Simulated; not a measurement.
## Polymorphs of Ta2O5

The calculation used an electronic-structure code, DFT r2SCAN, scalar-relativistic, plane waves, PAW. All cells share a 500 eV cutoff and Γ-centred k meshes spaced at most 0.3 Å⁻¹ (0.19 for metals, 2π included).

Temperature and zero-point effects are left out. Only the structures computed here compete, so a lower one can exist. Spin–orbit coupling is left out. No run is spin-polarised.

```csv
#,started from,space group,atoms,V (Å³/atom),ΔE (meV/atom),gap on mesh (eV)
1,database cell,C2/c (No. 15),14,12.0,0,3.69
2,database cell,Pmmn (No. 59),14,13.8,14,2.87
3,database cell,I4/mmm (No. 139),7,18.8,177,2.15
4,database cell,Pmmm (No. 47),7,13.0,340,0.64
```

The lowest structure: Space group C2/c (No. 15), monoclinic, a = 12.820 Å, b = 4.866 Å, c = 5.535 Å, β = 103.8°. Ta has 4 O at 1.84–1.99 Å and 2 O at 2.13–2.16 Å; O on Wyckoff site e (2 atoms of the primitive cell) is coordinated by 2 Ta at 1.91 Å; O on Wyckoff site f (4 atoms of the primitive cell) is coordinated by 1 Ta at 1.84 Å and 1 Ta at 1.99 Å; around O on Wyckoff site f (4 atoms of the primitive cell) lie 1 Ta at 1.99 Å and 2 Ta at 2.13–2.16 Å. Its energy against the elements is -3.090 eV/atom. Formation energies are uncorrected and refer to the lowest elemental structures computed at the same level (O₂ as a molecule).

```
Ta O
1.0
     6.41010   -2.43318    0.00000
     6.41010    2.43318    0.00000
    -1.32317    0.00000    5.37460
Ta O
4 10
Cartesian
  7.1957 -1.2346 4.1134
  3.6397 -1.2346 3.9485
  4.3013 1.2346 1.2612
  7.8573 1.2346 1.4261
  5.4177 -1.9306 4.0309
  6.0793 1.9306 1.3436
  4.3016 0.2659 2.8215
  6.5338 0.2659 5.2404
  7.1954 -0.2659 2.5531
  4.9632 -0.2659 0.1342
  9.0387 -0.3444 4.6883
  1.7968 -0.3444 3.3736
  2.4584 0.3444 0.6863
  9.7002 0.3444 2.0010
```

The second: Space group Pmmn (No. 59), orthorhombic, a = 3.836 Å, b = 13.004 Å, c = 3.876 Å. Ta is coordinated by 5 O at 1.86–2.02 Å and 1 O at 2.20 Å; O on Wyckoff site e (4 atoms of the primitive cell) has 2 Ta at 1.99 Å and 1 Ta at 2.20 Å (next O at 2.55 Å); O on Wyckoff site e (4 atoms of the primitive cell) has 1 Ta at 1.86 Å and 1 Ta at 2.02 Å; O on Wyckoff site a (2 atoms of the primitive cell) has 2 Ta at 1.90 Å.

Run times: 7 of the runs behind this took 8.1 s to 8.2 min of wall time each (median 41 s), on 1 to 2 threads of various AMD EPYC, Arm Neoverse and Intel Xeon processors (where recorded). Launch command of the longest: `dft run input.yaml --threads 1 --pin off --max-ram 3072MiB --backend cpu --events-out ev --progress --plain --runs-dir out`. Some hosts were shared, so the times are rough. The program was a development build.
